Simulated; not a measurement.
# ZnSe: a relaxation

The task, for ZnSe: find the bulk's equilibrium cell.

Method: DFT PBE+D3(BJ), scalar-relativistic, plane waves, PAW.

1 further run of the same task is left out (set aside as unsound or not needed).

**Measured values to compare with.**

From a printed reference work, data compilation, for a bulk crystal of ZnSe at 300 K: lattice constant a 5.6685 ± 0.0004 Å.

The results are compared with them further down.

## Step 1: The starting structure

The structure is cubic, space group F-43m (No. 216). Conventional cell: a = 5.668 Å, b = 5.668 Å, c = 5.668 Å, α = 90.00°, β = 90.00°, γ = 90.00°. Zn (site symmetry -43m) has 4 Se at 2.45 Å as nearest neighbours. Se (site symmetry -43m) has 4 Zn at 2.45 Å as nearest neighbours.

Structure file:

```
CELL_PARAMETERS angstrom
0.00000 2.83380 2.83380
2.83380 0.00000 2.83380
2.83380 2.83380 0.00000
ATOMIC_POSITIONS crystal
Zn 0.00000 0.00000 0.00000
Se 0.75000 0.75000 0.75000
```

The structure comes from the Crystallography Open Database.

## Step 2: A first look at the start

Contents of input.yaml:

```yaml
crystal:
  lattice:
    - [0.0, 2.8338, 2.8338]
    - [2.8338, 0.0, 2.8338]
    - [2.8338, 2.8338, 0.0]
  atoms:
    - { symbol: Zn, position: [0.0, 0.0, 0.0] }
    - { symbol: Se, position: [0.75, 0.75, 0.75] }
basis:
  ecutwfc: 420
kpoints:
  mp_grid: { grid: [6, 6, 6] }
hamiltonian:
  xc: pbe
  dispersion: d3bj
scf:
  occupations: { method: gaussian, width: 0.1 }
output:
  forces: true
  stress: true
  eigenvalues: true
```

Launch:

```
dft run input.yaml --threads 4 --pin off --max-ram 10240MiB --backend cpu --events-out ev --progress --plain --runs-dir out
```

The log of the run (excerpt; [...] marks lines left out):

```text
Warning: RAYON_NUM_THREADS=4 ignored (pool sized by the plan → 4); use --threads N
[...]
Pseudopotentials: kind: paw
Pseudopotential: Zn, paw, valence charge 12, recommended cutoff 420 eV (normal), Zn.paw
Pseudopotential: Se, paw, valence charge 16, recommended cutoff 420 eV (normal), Se.paw
Functional definition: PBE
[...]
Crystal: 2 atoms, lattice volume = 45.513 Å³
Basis set: ecut = 420 eV, 893 PW (Γ), exchange–correlation on 54×54×54 points (8 copies of the dense FFT grid, shifted against one another)
Bands: 18, of which v1, the nominal top of the filled ones, is band 14 counted from 1 (13 counted from 0)
Symmetry: 24 space group operations
Space group: F-43m (ITA 216), of the structure as read, at distance tolerance 3.6e-5 Å
k-points: 16 of 216 (time reversal used)
[...]
SCF iter   1: F=—  HF=-8790.165844 eV  |F-HF|=—  |Δ(HF+E_count)|=         —  Δρ=6.52e-4  dr2=2.65e-4  ethr=1.77e-3  ⟨swp⟩=5.2  Hψ=1439  notcnv=0
[...]
SCF iter   6: F=-8790.165777 eV  HF=-8790.165777 eV  |F-HF|=8.76e-9  |Δ(HF+E_count)|=   1.66e-7  Δρ=3.77e-6  dr2=4.59e-9  ethr=3.57e-10  ⟨swp⟩=5.7  Hψ=1334  notcnv=0
[...]
SCF converged after 6 iterations
Free energy (F): -8790.165777 eV
[...]
E sigma→0 (E₀):  -8790.165777 eV
Fermi energy:    7.429401 eV
[...]
--- Forces (eV/Å), atoms counted from 1 ---
  atom   1  Zn    -0.00000000     0.00000000    -0.00000000
  atom   2  Se     0.00000000    -0.00000000     0.00000000
[...]
--- Stress (GPa, compression-positive) ---
       -0.395076      -0.000000      -0.000000
        0.000000      -0.395076       0.000000
        0.000000       0.000000      -0.395076
  P = ⅓ Tr σ = -0.3951 GPa (-3.951 kbar)
--- Band table (eV; the first three rows and the last of 16) ---
  k-point 0: bands = ["-40.0644", "-40.0644", "-40.0644", "-40.0600", "-40.0600", "-6.4799", "0.2399", "0.2399", "0.2399", "0.6109", "0.6109", "6.7818", "6.7818", "6.7818", "8.0685", "12.5901", "12.5901", "12.5901"]
[...]
```

It took 0.34 s on 4 threads of Intel Xeon 6975P-C (Granite Rapids), shared host; peak memory 0.38 GiB.

From the probe: pressure -0.4 GPa, largest force 0.00 eV/Å, gap on this mesh 1.29 eV. The gap decides the next run's mesh: 8×8×8 points and a smearing of 0.02 eV.

## Step 3: Relaxing cell and atoms

Changes to input.yaml since step 2:

```diff
@@ -11,3 +11,3 @@
 kpoints:
-  mp_grid: { grid: [6, 6, 6] }
+  mp_grid: { grid: [8, 8, 8] }
 hamiltonian:
@@ -16,3 +16,3 @@
 scf:
-  occupations: { method: gaussian, width: 0.1 }
+  occupations: { method: gaussian, width: 0.02 }
 output:
@@ -21 +21,6 @@
   eigenvalues: true
+relax:
+  adjacent_minimum: "off"
+  f_tol: 0.005
+  max_steps: 80
+  cell: { stress_tol: 0.05 }
```

Launch:

```
dft run input.yaml --threads 4 --pin off --max-ram 10240MiB --backend cpu --events-out ev --progress --plain --runs-dir out
```

The log of the run (excerpt; [...] marks lines left out):

```text
Warning: RAYON_NUM_THREADS=4 ignored (pool sized by the plan → 4); use --threads N
[...]
[... 4 set-up lines as earlier in the session ...]
[...]
Crystal: 2 atoms, lattice volume = 45.513 Å³
Basis set: ecut = 420 eV, 893 PW (Γ), exchange–correlation on 54×54×54 points (8 copies of the dense FFT grid, shifted against one another)
Bands: 18, of which v1, the nominal top of the filled ones, is band 14 counted from 1 (13 counted from 0)
[... 2 set-up lines as earlier in the session ...]
k-points: 29 of 512 (time reversal used)
[...]
        0.001791      -0.000000      -0.000000
        0.000000       0.001791       0.000000
        0.000000       0.000000       0.001791
  P = ⅓ Tr σ = 0.0018 GPa (0.018 kbar)
--- Band table (eV; the first three rows and the last of 29) ---
  k-point 0: bands = ["-39.9936", "-39.9936", "-39.9936", "-39.9891", "-39.9891", "-6.4349", "0.3081", "0.3081", "0.3081", "0.6856", "0.6856", "6.8709", "6.8709", "6.8709", "8.1859", "12.6795", "12.6795", "12.6795"]
[...]
--- Relaxed structure (3 steps of the walk, 3 accepted, 1 SCFs on fresh bases) ---
  F+E_penalty+E_count = -8790.17133575 eV   max|allowed force component| = 5.378e-17 eV/Å   (the final SCF, on the basis selected at the relaxed cell)
  cell:  # Å, volume = 45.2087 Å³
    - [9.426438260856843e-34, 2.827466696151708, 2.827466696151708]
    - [2.827466696151708, 2.6495934571057068e-33, 2.827466696151708]
    - [2.827466696151708, 2.827466696151708, 2.7769777579280966e-33]
  atoms:
    - { symbol: Zn, position: [4.559171445972793e-34, -4.559171445972793e-34, -5.975063199380494e-34] }
    - { symbol: Se, position: [0.75, 0.75, 0.75] }
```

Wall time 2.4 s (4 threads of Intel Xeon 6975P-C (Granite Rapids), shared host); peak memory 0.43 GiB.

Relaxation path:

```
step  E - E(step 1) (eV/cell)  largest force component (eV/Å)  pressure (GPa)  volume (Å³)
   1                   0.0000                          0.0000           -0.42        45.51
   2                  -0.0005                          0.0000           -0.11        45.29
   3                  -0.0005                          0.0000            0.00        45.21
   4                  -0.0004                          0.0000            0.00        45.21
```

Step 1 is the start. Step 4 repeats the geometry before it on a plane-wave basis chosen anew for that cell, so its energy need not be comparable with the rows above.

Lengths and angles in the start's conventional setting:

|  | before | after | change |
| --- | --- | --- | --- |
| a (Å) | 5.668 | 5.655 | -0.2 % |
| b (Å) | 5.668 | 5.655 | -0.2 % |
| c (Å) | 5.668 | 5.655 | -0.2 % |
| volume (Å³/atom) | 22.76 | 22.60 | -0.7 % |
| shortest distance (Å) | 2.454 | 2.449 | -0.2 % |
| space group (0.01 Å) | F-43m | F-43m | same |

The run keeps the 24 symmetry operations of the start, so it could not have lowered the symmetry.

## Step 4: Summary of results

| quantity | value |
| --- | --- |
| bulk: relaxed cell (conventional) | a = 5.655 Å, b = 5.655 Å, c = 5.655 Å, α = 90.00°, β = 90.00°, γ = 90.00° |
| bulk: space group (0.01 Å) | F-43m (No. 216) |
| bulk: volume | 22.60 Å³/atom |

In words: Relaxation lowered the bulk's volume by 0.7 %. The start is a reported cell, which holds thermal expansion that this zero-temperature run lacks. A measured lattice constant a of ZnSe is 5.6685 Å (300 K; a printed reference work, data compilation); the calculated 5.655 Å misses it by -0.2 %. That is the cell relaxed with PBE+D3(BJ), without thermal expansion or zero-point motion.
